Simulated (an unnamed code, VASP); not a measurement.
# GaSi53N72 (Ga_Si) in two plane-wave programs, part 2 of 2

Wanted: the spread between two codes on one cell, functional and k mesh. Of the first pair: The structure shown is the start of the unnamed-code relaxation below; VASP solves that cell, so the two are compared at the walk's first step.

VASP 6.6.1 and the unnamed code.

So far: The structure; the unnamed code: relaxation, PBEsol.

## 3. VASP: single point, PBEsol, start cell, pair 1

Level of this step: PBEsol, spin-polarised from a ferromagnetic start; plane waves and PAW (Si, N, Ga_d) (VASP).

The same cell, functional and mesh now go to VASP, with its own data sets.

Lines of VASP's logs that name or quote its potential files are left out.

INCAR

```
SYSTEM = GaSi53N72
PREC = Accurate
ENCUT = 520
EDIFF = 1E-06
NELM = 200
ISMEAR = 0
SIGMA = 0.01
LREAL = Auto
ALGO = Normal
GGA = PS
NBANDS = 384
ISPIN = 2
MAGMOM = -0 -0 0 -0 -0 -0 -0 -0 -0 -0 -0 -0 -0 -0 -0 -0 -0 -0 -0 -0 -0 -0 -0 -0 -0 -0 -0 -0 -0 -0 -0 0 -0 -0 -0 -0 -0 -0 -0 -0 -0 -0 -0 -0 -0 -0 -0 -0 -0 -0 -0 -0 -0 0.01 0.07 0 0.02 0.01 0.01 0.01 0 0 0 0.01 0 0 0.01 0 0 0.01 0 0.01 0 0 0 0 0 0.01 0.13 0 0.02 0.01 0.01 0.02 0 0 0 0.02 0 0.01 0.01 0 0 0.01 0.01 0.01 0 0 0 0.01 0 0.01 0.07 0 0.02 0.01 0.01 0.01 0 0 0 0.02 0 0.01 0.01 0 0 0 0 0.01 0 0 0 0 0 0
LORBIT = 11
LWAVE = .FALSE.
LCHARG = .FALSE.
ISIF = 2
ISYM = 0
NUPDOWN = 1
LASPH = .TRUE.
GGA_COMPAT = .FALSE.
NCORE = 4
```

POSCAR

```
GaSi53N72
1.0
   11.4366858822      6.6029736727      0.0000000000
  -11.4366858822      6.6029736727      0.0000000000
    0.0000000000      0.0000000000      8.7307673276
Si N Ga
53 72 1
Direct
    0.0226149583      0.8055914335      0.2512684072
    0.3484681324      0.4712370896      0.2499340457
[... 7 atom lines left out ...]
    0.1914188058      0.2101908524      0.2456619126
[... 3 atom lines left out ...]
    0.4504125301      0.3138192009      0.2528011476
[... 7 atom lines left out ...]
    0.5495626829      0.6885078298      0.4202959330
[... 1 atom line left out ...]
    0.1436244800      0.4569011614      0.4144499406
[... 2 atom lines left out ...]
    0.1958402997      0.2131292243      0.5878718110
    0.5299571784      0.8786505885      0.5825801799
[... 1 atom line left out ...]
    0.1224697406      0.6448804339      0.5835501977
    0.4550690898      0.3144426866      0.5778860907
[... 2 atom lines left out ...]
    0.6430506215      0.5236836988      0.4155371302
    0.9772922930      0.1941247659      0.4148740728
[... 1 atom line left out ...]
    0.3519149676      0.4736776018      0.9220919191
[... 2 atom lines left out ...]
    0.5430250859      0.6831370043      0.7468172905
[... 1 atom line left out ...]
    0.1416953366      0.4535654042      0.7450372637
[... 2 atom lines left out ...]
    0.1950864970      0.2102866171      0.9159788252
[... 3 atom lines left out ...]
    0.4557367512      0.3181990925      0.9168107109
[... 2 atom lines left out ...]
    0.6513677570      0.5281120329      0.7489226038
    0.9786192525      0.1958792969      0.7508198024
[... 1 atom line left out ...]
    0.3323750693      0.3291611137      0.2498686448
[... 4 atom lines left out ...]
    0.2173813790      0.4594303457      0.2479059307
[... 3 atom lines left out ...]
    0.4204870236      0.5477367369      0.0847398599
[... 5 atom lines left out ...]
    0.5409804348      0.7580002101      0.2468545913
[... 5 atom lines left out ...]
    0.5768217820      0.4500529772      0.2525763106
[... 2 atom lines left out ...]
    0.3290904701      0.3310354392      0.5819785145
[... 1 atom line left out ...]
    0.9985554158      0.3330165560      0.4112963804
[... 1 atom line left out ...]
    0.6659064681      0.6645474206      0.4216551492
    0.2099712891      0.4567807257      0.5816432634
[... 3 atom lines left out ...]
    0.4253513978      0.5443477586      0.4151778262
[... 1 atom line left out ...]
    0.1199441018      0.5758083315      0.4201586026
    0.4568354635      0.2456998229      0.4123498961
[... 1 atom line left out ...]
    0.2078302806      0.0859328171      0.5825358539
    0.5433897561      0.7534220176      0.5856398193
[... 1 atom line left out ...]
    0.1180111537      0.2062117050      0.4191922500
[... 3 atom lines left out ...]
    0.5768512292      0.4533980702      0.5776361700
[... 2 atom lines left out ...]
    0.3350379157      0.3318031499      0.9205169143
[... 1 atom line left out ...]
    0.0000793151      0.3307546558      0.7458645679
[... 1 atom line left out ...]
    0.6706368472      0.6672423324      0.7489023307
    0.2122849015      0.4594759172      0.9152788867
[... 3 atom lines left out ...]
    0.4226846373      0.5473377068      0.7553940854
[... 1 atom line left out ...]
    0.1222784191      0.5782162715      0.7544228076
    0.4550683902      0.2444034279      0.7544041380
[... 2 atom lines left out ...]
    0.5453038329      0.7607352984      0.9138589657
[... 1 atom line left out ...]
    0.1205136434      0.2106079252      0.7556606141
[... 3 atom lines left out ...]
    0.5797115530      0.4566169770      0.9140198909
[... 1 atom line left out ...]
    0.3509948003      0.4752270311      0.5806079592
```

KPOINTS

```
Points of the shifted mesh
1
Reciprocal
 0.2500000000  0.2500000000  0.2500000000 1
```

Potentials, in the order of the species: Si, N and Ga_d (PBE family, release 64).

The run is started by

```sh
mpirun -np 16 vasp_std
```

Numbers of over 12 decimals in the logs are rounded to 6 here.

The program printed:

```text
[banner, memory and clock lines left out]
running   16 mpi-ranks, on    1 nodes
[...]
|                                                                             |
|               ----> ADVICE to this user running VASP <----                  |
|                                                                             |
|     You enforced a specific xc type in the INCAR file but a different       |
|     [... a line on the potential file left out ...]
|     I HOPE YOU KNOW WHAT YOU ARE DOING!                                     |
|                                                                             |

 LDA part: xc-table for (Slater+PW92), standard interpolation
 POSCAR, INCAR and KPOINTS ok, starting setup
[...]
entering main loop
       N       E                     dE             d eps       ncg     rms          rms(c)
DAV:   1     0.356224420021E+04    0.35622E+04   -0.27709E+05  1544   0.146E+03
DAV:   2    -0.793536372093E+03   -0.43558E+04   -0.41130E+04  1944   0.339E+02
DAV:   3    -0.119796204472E+04   -0.40443E+03   -0.39850E+03  1840   0.116E+02
DAV:   4    -0.121483760078E+04   -0.16876E+02   -0.16796E+02  2064   0.251E+01
[...]
DAV:  22    -0.107206564686E+04   -0.11167E-05   -0.33973E-06  1296   0.347E-03    0.375E-03
DAV:  23    -0.107206564861E+04   -0.17505E-05   -0.17811E-06  1208   0.222E-03    0.282E-03
DAV:  24    -0.107206564894E+04   -0.32403E-06   -0.59949E-07  1200   0.146E-03
   1 F= -.10720656E+04 E0= -.10720654E+04  d E =-.542188E-03  mag=     1.0000
```

Parts of OUTCAR (step 3):

```text
 magnetization (x)
# of ion       s       p       d       tot
------------------------------------------
    1       -0.000  -0.000   0.000  -0.000
    2       -0.000  -0.001   0.000  -0.001
    3       -0.000  -0.000   0.000  -0.000
    4       -0.000  -0.000   0.000  -0.000
    5       -0.000  -0.000   0.000  -0.001
    6       -0.000  -0.000   0.000  -0.000
[...]
124        0.000   0.010   0.000   0.010
  125       -0.000   0.001   0.000   0.001
  126       -0.001  -0.003   0.007   0.003
--------------------------------------------------
tot          0.008   0.693   0.007   0.707
```

The run ends at a pressure of 2.56 GPa, with forces up to 5.2 eV/Å.

## 4. Side by side

Known differences besides the potentials themselves: VASP starts from the moments at which the unnamed code ended; fixed occupations in the unnamed code, narrow Gaussian smearing in VASP; the cutoff is 420 eV in the unnamed code and 520 eV in VASP (PREC = Accurate, projectors in real space); the unnamed code makes its cores anew for this functional, VASP keeps those of its PBE data sets. Total energies have different zeros and are not compared.

Forces on 7 of the 126 atoms, those with the largest forces and the largest differences (eV/Å; atoms numbered as in POSCAR):

```csv
atom,"unnamed code x, y, z","VASP x, y, z"
Si2,"2.022, 2.567, 0.868","2.039, 2.565, 0.858"
Si38,"-0.745, -2.532, -1.882","-0.748, -2.545, -1.901"
N65,"-0.112, 2.592, 1.854","-0.114, 2.615, 1.872"
N79,"4.102, -0.476, 0.116","4.049, -0.410, 0.117"
N84,"-2.770, -1.929, -0.594","-2.681, -1.867, -0.594"
N88,"-0.280, 3.027, -4.304","-0.284, 2.979, -4.219"
N104,"1.622, 2.899, 0.231","1.629, 2.921, 0.233"
```

The forces differ by 14 meV/Å r.m.s., which is 1.2 % of the r.m.s. force of 1.153 eV/Å (both taken over all components). Moments aren't recorded for both runs of this pair, so they may hold unlike magnetic states.

## 5. The unnamed code: relaxation, PBEsol

This run makes the geometry at which the two programs are then compared.

The structure compared here is the end of the unnamed-code relaxation.

This is the run of step 2 again, met here at its other cell.

## 6. VASP: single point, PBEsol, relaxed atoms in a fixed cell, pair 2

The same cell, functional and mesh now go to VASP, with its own data sets.

INCAR is that of step 3.

POSCAR

```
GaSi53N72
1.0
   11.4366858800      6.6029736700      0.0000000000
  -11.4366858800      6.6029736700      0.0000000000
    0.0000000000      0.0000000000      8.7307673300
Si N Ga
53 72 1
Direct
    0.0192860384      0.8062383704      0.2490201520
    0.3529918520      0.4757984373      0.2488103990
[... 7 atom lines left out ...]
    0.1929459113      0.2125566120      0.2502115618
[... 3 atom lines left out ...]
    0.4545551529      0.3141364460      0.2503249152
[... 7 atom lines left out ...]
    0.5485838429      0.6882702256      0.4138660783
[... 1 atom line left out ...]
    0.1372814387      0.4530360868      0.4165754279
[... 2 atom lines left out ...]
    0.1911990056      0.2084672995      0.5830168072
    0.5268636951      0.8787990448      0.5829651492
[... 1 atom line left out ...]
    0.1196280837      0.6461563884      0.5831059422
    0.4553586851      0.3118709574      0.5833785149
[... 2 atom lines left out ...]
    0.6467014236      0.5275343203      0.4166720578
    0.9797172088      0.1933583198      0.4160494220
[... 1 atom line left out ...]
    0.3529431758      0.4757883363      0.9169904650
[... 2 atom lines left out ...]
    0.5485001617      0.6882547783      0.7519113540
[... 1 atom line left out ...]
    0.1372534774      0.4530080604      0.7494939479
[... 2 atom lines left out ...]
    0.1928588939      0.2124753397      0.9157021945
[... 3 atom lines left out ...]
    0.4545781579      0.3141237452      0.9162736602
[... 2 atom lines left out ...]
    0.6466685326      0.5275414077      0.7498223904
    0.9797079776      0.1933104485      0.7500160107
[... 1 atom line left out ...]
    0.3334505491      0.3339676489      0.2504309511
[... 4 atom lines left out ...]
    0.2116583645      0.4551167835      0.2499275077
[... 3 atom lines left out ...]
    0.4227258656      0.5480972761      0.0828719093
[... 5 atom lines left out ...]
    0.5482815973      0.7613036383      0.2479371028
[... 5 atom lines left out ...]
    0.5770401171      0.4530106473      0.2498031084
[... 2 atom lines left out ...]
    0.3317089002      0.3225106302      0.5830683867
[... 1 atom line left out ...]
    0.9971839892      0.3321212243      0.4132817565
[... 1 atom line left out ...]
    0.6690299177      0.6683151203      0.4167304568
    0.2035258924      0.4536141706      0.5830233759
[... 3 atom lines left out ...]
    0.4300144359      0.5521577304      0.4031707721
[... 1 atom line left out ...]
    0.1207231233      0.5759662750      0.4151761253
    0.4585100396      0.2425439455      0.4155427224
[... 1 atom line left out ...]
    0.2056943701      0.0847650414      0.5829775340
    0.5450622167      0.7573999401      0.5828534554
[... 1 atom line left out ...]
    0.1186843791      0.2087053524      0.4164013864
[... 3 atom lines left out ...]
    0.5759607770      0.4530154208      0.5832427528
[... 2 atom lines left out ...]
    0.3333788755      0.3338842048      0.9155915230
[... 1 atom line left out ...]
    0.9971523777      0.3320789807      0.7527801564
[... 1 atom line left out ...]
    0.6689818412      0.6683290720      0.7493716551
    0.2116067995      0.4550576637      0.9161037261
[... 3 atom lines left out ...]
    0.4299749063      0.5521746510      0.7626812748
[... 1 atom line left out ...]
    0.1206815793      0.5759100412      0.7509689867
    0.4586882123      0.2426205235      0.7511510437
[... 2 atom lines left out ...]
    0.5483888358      0.7613660509      0.9178281181
[... 1 atom line left out ...]
    0.1186354146      0.2086821515      0.7496048887
[... 3 atom lines left out ...]
    0.5770286228      0.4530145586      0.9167451244
[... 1 atom line left out ...]
    0.3552823513      0.4757144098      0.5829430657
```

KPOINTS is that of step 3.

The run is started by

```sh
mpirun -np 16 vasp_std
```

The program printed:

```text
[banner, memory and clock lines left out]
running   16 mpi-ranks, on    1 nodes
[...]
[... a notice as in an earlier step ...]

 LDA part: xc-table for (Slater+PW92), standard interpolation
 POSCAR, INCAR and KPOINTS ok, starting setup
[...]
entering main loop
       N       E                     dE             d eps       ncg     rms          rms(c)
DAV:   1     0.356202550457E+04    0.35620E+04   -0.27696E+05  1544   0.146E+03
DAV:   2    -0.790477335380E+03   -0.43525E+04   -0.41048E+04  1920   0.339E+02
DAV:   3    -0.120113187029E+04   -0.41065E+03   -0.40446E+03  1840   0.116E+02
DAV:   4    -0.121863099940E+04   -0.17499E+02   -0.17416E+02  2128   0.255E+01
[...]
DAV:  21    -0.107748115946E+04   -0.62129E-05   -0.88411E-06  1824   0.465E-03    0.121E-02
DAV:  22    -0.107748116177E+04   -0.23114E-05   -0.75023E-06  1304   0.357E-03    0.400E-03
DAV:  23    -0.107748116240E+04   -0.62764E-06   -0.10418E-06  1248   0.218E-03
   1 F= -.10774812E+04 E0= -.10774812E+04  d E =-.785554E-06  mag=     1.0000
```

OUTCAR, selected parts (step 6):

```text
 magnetization (x)
# of ion       s       p       d       tot
------------------------------------------
    1       -0.000  -0.000   0.000  -0.000
    2       -0.001  -0.001   0.000  -0.002
    3       -0.000  -0.000   0.000  -0.000
    4       -0.000  -0.000   0.000  -0.000
    5       -0.000  -0.000   0.000  -0.001
    6       -0.000  -0.000   0.000  -0.000
[...]
124        0.000   0.005   0.000   0.005
  125       -0.000   0.002   0.000   0.002
  126       -0.002  -0.003   0.004  -0.001
--------------------------------------------------
tot          0.007   0.693   0.004   0.704
```

The run ends at a pressure of 1.40 GPa, with forces up to 0.054 eV/Å.

## 7. Comparison

What differs besides the data sets and the points named for the pairs above, as far as they apply: site moments are counted in spheres of each program's own size. Total energies have different zeros and are not compared.

Both answers:

| quantity | unnamed code | VASP | difference |
| --- | --- | --- | --- |
| total moment, fixed by the input (μB) | 1.00 | 1.00 | 0.00 |
| moment on N79 (μB) | 0.13 | 0.14 | -0.01 |
| moment on N103 (μB) | 0.07 | 0.07 | 0.00 |
| moment on N55 (μB) | 0.07 | 0.07 | 0.00 |

The largest component of a force difference here is 47 meV/Å.

## 8. Summary of results

- r.m.s. force difference (single point, PBEsol, start cell, pair 1): 1.2 % of the r.m.s. force
- difference in moment on N79 (single point, PBEsol, relaxed atoms in a fixed cell, pair 2): -0.0090 μB
- r.m.s. force difference (single point, PBEsol, relaxed atoms in a fixed cell, pair 2): 6.2 meV/Å

**Reading.** The r.m.s. force difference is 6.2 meV/Å (single point, PBEsol, relaxed atoms in a fixed cell, pair 2), within the 12 meV/Å picked in this series as the mark of a large difference. How closely two codes agree says nothing of how well the functional describes the real material.

[Lines on the potential files, build, host, timing and source positions are cut from VASP's logs without a mark.]

[Logs are printed without paths, hosts, clocks, repeated set-up lines and the standing remarks that a program may print on its own settings, such as how far it seeks lower states.]

[Hosts, paths, dates, database ids (printed as entryN), source tags and the programs' standing remarks are cut or masked in the printed files.]

[VASP runs that did not converge can be left out without a line of their own.]
